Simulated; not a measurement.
# GdSF (P4/nmm): a single-point run

The task is a single-point run on GdSF (P4/nmm). The structure is shown as the input types it.

Method: DFT r2SCAN, scalar-relativistic, plane waves, PAW.

1 further run of the same task is left out (it didn't finish).

## 1. Starting point

The structure is tetragonal, space group P4/nmm (No. 129). The conventional cell has a = 3.068 Å, b = 3.068 Å, c = 5.489 Å, α = 90.00°, β = 90.00°, γ = 90.00°. Around Gd (site symmetry 4mm) lie 4 F at 1.98 Å and 5 S at 2.27 to 2.29 Å. S (site symmetry 4mm) is surrounded by 5 Gd at 2.27 to 2.29 Å. F (site symmetry -4m2) is surrounded by 4 Gd at 1.98 Å.

As a file:

```xyz
6
Lattice="3.0680 0.0000 0.0000 0.0000 3.0680 0.0000 0.0000 0.0000 5.4890" Properties=species:S:1:pos:R:3 pbc="T T T"
Gd    1.5340    0.0000    1.2550
Gd    0.0000    1.5340    4.2340
S     1.5340    0.0000    3.5493
S     0.0000    1.5340    1.9397
F     0.0000    0.0000    0.0000
F     1.5340    1.5340    0.0000
```

## 2. Running it

File input.yaml:

```yaml
crystal:
  lattice:
    - [3.06803808, 0.0, 0.0]
    - [0.0, 3.06803808, 0.0]
    - [0.0, 0.0, 5.48898713]
  atoms:
    - { symbol: Gd, position: [0.5, 0.0, 0.2286341278], spin: 7.0 }
    - { symbol: Gd, position: [0.0, 0.5, 0.7713658722], spin: 7.0 }
    - { symbol: S, position: [0.5, 0.0, 0.6466153166] }
    - { symbol: S, position: [0.0, 0.5, 0.3533846834] }
    - { symbol: F, position: [0.0, 0.0, 0.0] }
    - { symbol: F, position: [0.5, 0.5, 0.0] }
basis:
  ecutwfc: 500
  ecutrho_ratio: 4
kpoints:
  mp_grid: { grid: [6, 6, 4] }
hamiltonian:
  xc: r2scan
scf:
  occupations: { method: gaussian, width: 0.05 }
  max_iter: 60
output:
  forces: true
  stress: true
magnetization:
  spin_polarized: true
```

Command:

```console
dft run input.yaml --threads 4 --pin off --max-ram 8192MiB --backend cpu --events-out ev --progress --plain --runs-dir out
```

The log of the run, shortened:

```text
Warning: RAYON_NUM_THREADS=4 ignored (pool sized by the plan → 4); use --threads N
[...]
Pseudopotentials: kind: paw
Pseudopotential: Gd, paw, valence charge 18, recommended cutoff 500 eV (meta_gga), Gd.paw
Pseudopotential: S, paw, valence charge 6, recommended cutoff 500 eV (meta_gga), S.paw
Pseudopotential: F, paw, valence charge 7, recommended cutoff 500 eV (meta_gga), F.paw
Functional definition: r2SCAN
[...]
Crystal: 6 atoms, lattice volume = 51.667 Å³
Basis set: ecut = 500 eV, 1325 PW (Γ), exchange–correlation on 96×96×180 points (64 copies of the dense FFT grid, shifted against one another)
Bands: 46, of which v1, the nominal top of the filled ones, is band 31 counted from 1 (30 counted from 0)
Symmetry: 16 space group operations
Space group: P4/nmm (ITA 129), of the structure as read, at distance tolerance 3.7e-5 Å
Magnetic group: BNS 129.411 (UNI 1071), of the structure as read, at distance tolerance 3.7e-5 Å
k-points: 30 of 144
[...]
Starting moments: Σ|m| = 14 μB on 2 of 6 sites
[...]
SCF iter   1: F=—  HF=-22132.227930 eV  |F-HF|=—  |Δ(HF+E_count)|=         —  Δρ=1.81e-1 (↑1.81e-1 ↓1.68e-1)  dr2=1.33e2  dr2_τ=8.71e-1  dr2_m=1.82e-1  M=13.498 μB ∫|m|=13.693 μB  β_m=1.00  ethr=3.10e-3  ⟨swp⟩=7.9  Hψ=13589  notcnv=0  defer=3
[...]
spin=Collinear: Kerker preconditioning applied to the charge; magnetization (m = ρ↑ − ρ↓) channel mixes plain (no charge-response kernel on spin).
[...]
SCF iter  15: F=-22111.859957 eV  HF=-22111.859957 eV  |F-HF|=1.49e-8  |Δ(HF+E_count)|=   2.33e-7  Δρ=3.71e-6 (↑2.63e-6 ↓3.71e-6)  dr2=1.63e-8  dr2_τ=6.06e-11  dr2_m=3.08e-10  M=13.820 μB ∫|m|=13.963 μB  ethr=1.31e-11  ⟨swp⟩=11.5  Hψ=14102  notcnv=0
[...]
this state was not tested for a lower state beside it, because the mixer in use, unlike msr1, does not test its closes by its own steps (another_mixer; see scf.mixing.algorithm and scf.lower_state_search)
SCF converged after 15 iterations
Magnetization: 13.8203 μB (37.9101 up, 24.0899 down)
Absolute magnetization: 13.9634 μB (∫|ρ↑−ρ↓|, with the PAW one-centre terms)
Spin contamination: 0.1101 ħ² per cell (⟨S²⟩ above its minimum at these occupations)
Per-site moments (μB) at R_I (Å): [(6.515024461233956, 0.8175583058877157), (6.515024461233958, 0.8175583058877157), (-0.01561778501785096, 0.9384095888892962), (-0.01561778501785304, 0.9384095888892962), (0.03608199143556231, 0.8175583058877157), (0.03608199143556239, 0.8175583058877157)]
Free energy (F): -22111.859957 eV
[...]
E sigma→0 (E₀):  -22111.859388 eV
Entropy (-TS):   -0.001138 eV (-0.190 meV/atom)
Fermi energy:    25.983136 eV
[...]
--- Forces (eV/Å), atoms counted from 1 ---
  atom   1  Gd    -0.00000000     0.00000000     5.05945105
  atom   2  Gd     0.00000000     0.00000000    -5.05945105
  atom   3  S      0.00000000     0.00000000    -2.57264628
  atom   4  S     -0.00000000     0.00000000     2.57264628
  atom   5  F     -0.00000000     0.00000000    -0.00000000
  atom   6  F      0.00000000     0.00000000     0.00000000
[...]
--- Stress (GPa, compression-positive) ---
      296.144645      -0.000000      -0.000000
       -0.000000     296.144645      -0.000000
       -0.000000      -0.000000     288.595683
  P = ⅓ Tr σ = 293.6283 GPa (2936.283 kbar)
```

It took 8.2 s on 4 threads of Intel Xeon Platinum 8488C (Sapphire Rapids), shared host; peak memory 0.66 GiB.

## 3. Can this be trusted?

The run converged and reported no error, with warnings (stability check not made). It gives a pressure of 294 GPa and a largest force of 5.1 eV/Å, which is large; a structure far from rest gives such values too, whatever the setting.

The structure is squeezed far below its natural size. The shortest distance in the input is 1.98 Å, between atoms 1 (Gd) and 5 (F).

The cure: use the intended lattice or bond lengths.

## 4. Second run, to compare

Besides the cure, the input differs in starting moments or positions, scf.max_iter, kpoints.band_path, scf.n_extra_bands, output requests, the start file.

File input.yaml:

```yaml
crystal:
  lattice:
    - [3.835047594, 0.0, 0.0]
    - [0.0, 3.835047594, 0.0]
    - [0.0, 0.0, 6.8612339133]
  atoms:
    - { symbol: Gd, position: [0.5, 0.0, 0.2286341278], spin: 7.61 }
    - { symbol: Gd, position: [0.0, 0.5, 0.7713658722], spin: 7.61 }
    - { symbol: S, position: [0.5, 0.0, 0.6466153166] }
    - { symbol: S, position: [0.0, 0.5, 0.3533846834] }
    - { symbol: F, position: [0.0, 0.0, 0.0] }
    - { symbol: F, position: [0.5, 0.5, 0.0] }
basis:
  ecutwfc: 500
  ecutrho_ratio: 4
kpoints:
  mp_grid: { grid: [6, 6, 4] }
  band_path:
    path:
      - [[0.0, 0.0, 0.0], [0.0, 0.5, 0.0], [0.5, 0.5, 0.0], [0.0, 0.0, 0.0], [0.0, 0.0, 0.5], [0.0, 0.5, 0.5], [0.5, 0.5, 0.5], [0.0, 0.0, 0.5]]
      - [[0.0, 0.5, 0.0], [0.0, 0.5, 0.5]]
      - [[0.5, 0.5, 0.0], [0.5, 0.5, 0.5]]
    npoints: 14
hamiltonian:
  xc: r2scan
scf:
  occupations: { method: gaussian, width: 0.05 }
  n_extra_bands: 31
output:
  forces: true
  stress: true
  eigenvalues: true
  populations: true
  hubbard: { sites: [{ species: Gd, l: f }] }
  dos: { projected: true, de: 0.02, nscf_kmesh: { grid: [9, 9, 6] } }
  bader: true
  write_density: true
  write_potential: true
  elf: true
  volumetric_format: npy
magnetization:
  spin_polarized: true
checkpoint:
  read: start.run
  write: ck
  compress: false
  write_wavefunctions: false
  write_every: 100000
```

Command:

```console
dft run input.yaml --threads 4 --pin off --max-ram 8192MiB --backend cpu --events-out ev --progress --plain --runs-dir out
```

Excerpt of the output:

```text
[...]
Basis set: ecut = 500 eV, 2529 PW (Γ), exchange–correlation on 120×120×216 points (64 copies of the dense FFT grid, shifted against one another)
[...]
Magnetic group: BNS 129.411 (UNI 1071), of the structure as read, at distance tolerance 4.7e-5 Å
k-points: 30 of 144
[...]
SCF iter   1: F=—  HF=-22137.664976 eV  |F-HF|=—  |Δ(HF+E_count)|=         —  Δρ=2.34e-7 (↑2.20e-7 ↓2.34e-7)  dr2=1.01e-10  dr2_τ=4.57e-12  dr2_m=2.82e-12  M=14.000 μB ∫|m|=14.233 μB  β_m=1.20  ethr=4.87e-8  ⟨swp⟩=4.0  Hψ=27516  notcnv=0
[...]
preconditioner: auto → Resta (q_TF=auto, 2.516 Å⁻¹)  ε∞=3.4  [insulator: Δε(μ)=1.444 eV  Ē_g=18.033 eV  σ=0.050 eV  W_gap=1.00  n_scr=36 (ndim 8)  ℏωp=28.2 eV  f_vac=0.000  D(μ)=0.00/eV (n_scr^D=0)  ε∞_Penn≈3.4]
[...]
SCF iter   2: F=-22137.664977 eV  HF=-22137.664977 eV  |F-HF|=3.27e-11  |Δ(HF+E_count)|=   1.66e-7  Δρ=1.72e-7 (↑1.40e-7 ↓1.72e-7)  dr2=3.80e-11  dr2_τ=2.94e-12  dr2_m=3.55e-12  M=14.000 μB ∫|m|=14.233 μB  ethr=1.00e-12  ⟨swp⟩=11.0  Hψ=18986  notcnv=0
[...]
SCF converged after 2 iterations
Magnetization: 14.0000 μB (38.0000 up, 24.0000 down)
[...]
Free energy (F): -22137.664977 eV
[...]
E sigma→0 (E₀):  -22137.664977 eV
Fermi energy:    11.578615 eV
[...]
  P = ⅓ Tr σ = 0.0032 GPa (0.032 kbar)
[...]
```

It took 41 s on 4 threads of Intel Xeon Platinum 8488C (Sapphire Rapids), shared host; peak memory 1.3 GiB.

Density in a lattice plane of the grid's cell (edges 3.84 and 6.86 Å, at 0.000 of the third edge), which holds Gd and S and F.

Ten even steps from ' ' (0.02 e/Å³) to '@' (14.00 e/Å³):
```
++--..                  ..--
..                          
                            
                            
                            
                            
                            
                            
                            
                            
                            
                            
              ..            
          ..--++--..        
        ..--##@@##--..      
        ..--##%%##--..      
          ..--==--..        
..            ..            
++--..                  ..--
@@**::                  ::**
```
Columns run along the first of these edges and rows up along the second, over one cell in 14 and 20 even steps from the bottom left corner. Atoms in the plane (fractional): Gd at (0.50, 0.23), S at (0.50, 0.65), F at (0.00, 0.00).

ELF in the same plane.

Ten even steps from '0' (0.02) to '9' (0.89):
```
78862000002688
88620001000268
32101355531012
00036888886300
01479998999741
02699953599962
02699710179962
01589852589851
00368999998630
00137899987310
00002455542000
00000012100000
00002578752000
00016898986100
00038962698300
00038963698300
32015899985102
88511578751158
78951012101598
47973000003797
```
Columns run along the first of these edges and rows up along the second, over one cell in 14 and 20 even steps from the bottom left corner. Atoms in the plane (fractional): Gd at (0.50, 0.23), S at (0.50, 0.65), F at (0.00, 0.00).

Both are smooth fields of the valence electrons: close to the nuclei they are not physical.

Spin density (up less down) in a lattice plane of the grid's cell (edges 3.84 and 6.86 Å, at 0.000 of the third edge), which holds Gd and S and F.

Ten even steps from '0' (-0.03 e/Å³) to '9' (13.60 e/Å³):
```
00000000000000
00000000000000
00000000000000
00000000000000
00000000000000
00000000000000
00000000000000
00000000000000
00000000000000
00000000000000
00000000000000
00000000000000
00000000000000
00000023200000
00000269620000
00000169610000
00000012100000
00000000000000
00000000000000
00000000000000
```
Columns run along the first of these edges and rows up along the second, over one cell in 14 and 20 even steps from the bottom left corner. Atoms in the plane (fractional): Gd at (0.50, 0.23), S at (0.50, 0.65), F at (0.00, 0.00).

Maxima of ELF outside the ion cores: 0.91 in the shell around S, 0.9 Å from S; 0.82 in the shell around F, 0.6 Å from F.

| run | ending | energy change | pressure (GPa) | gap (eV) | abs. moment (μB) | force (eV/Å) | cycles | time |
| --- | --- | --- | --- | --- | --- | --- | --- | --- |
| first try | converged | +4.30 eV/atom | 293.6 | 0.00 | 13.96 | 5.06 | 15 | 8.2 s |
| second try | converged | 0 | 0.0 | 1.44 | 14.23 | 0.01 | - | 41 s |

## 5. Outcome

| quantity | value |
| --- | --- |
| first try | converged, 15 SCF cycles |
| fault in the input | structure squeezed |
| second try | converged, 2 SCF cycles |
| energy (zero set by the potentials) | -22137.6650 eV |
| pressure | 0.00 GPa |
| gap on the mesh | 1.44 eV |
| absolute moment | 14.23 μB |
| largest force | 0.006 eV/Å |

What this shows: Both runs converge, but the first lies +4.30 eV/atom from the second; on mending, the pressure goes from 293.6 to 0.0 GPa, a gap of 1.44 eV opens on the mesh, the absolute moment goes from 13.96 to 14.23 μB. Only the second answers the question as it was meant. The largest force in the second run is 0.006 eV/Å, so the atoms are close to their relaxed places. The gap of the reference lacks spin-orbit coupling, though the cell holds Gd.
